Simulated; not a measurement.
CdO, DFT, PBEsol, all-electron PAW with datasets made for the crystal, scalar-relativistic, run on 1 thread of Arm Neoverse V2 on a shared host.

The geometry is COD entry 9006671, unchecked; take it as a test cell. The listed cell was then made from it by scaling, straining or moving an atom.

Command: `dft run input.yaml --threads 1 --pin off --max-ram 3072MiB --backend cpu --events-out ev --progress --plain --runs-dir out`

```yaml
crystal:
  lattice:
    - [0.0, 2.395113, 2.34815]
    - [2.395113, 0.0, 2.34815]
    - [2.395113, 2.395113, 0.0]
  atoms:
    - { symbol: Cd, position: [0.0, 0.0, 0.0] }
    - { symbol: O, position: [0.5, 0.5, 0.5] }
kpoints:
  mp_grid: { grid: [11, 11, 11] }
scf:
  occupations: { method: fermi_dirac, width: 0.02 }
hamiltonian:
  xc: pbesol
  pseudopotentials: { kind: all_electron, datasets: crystal }
output:
  forces: true
  stress: true
  eigenvalues: true
  efg: { contact_densities: true }
```

(1) How large is the problem that the program sets up?

(2) About how long does it take, and how much memory does it use?

(3) And the same cell and mesh by PAW with the default files, asked for forces, stress, eigenvalues, efg, write_density, write_potential, elf, on the same hardware?

Results:

(1) 126 irreducible k-points, 339 plane waves at Γ, 13 bands.

(2) 12 s of wall time for 9 SCF iterations, with a peak of 0.55 GiB. Times on shared machines scatter by tens of per cent.

(3) 4.5 s, peak memory 0.36 GiB.
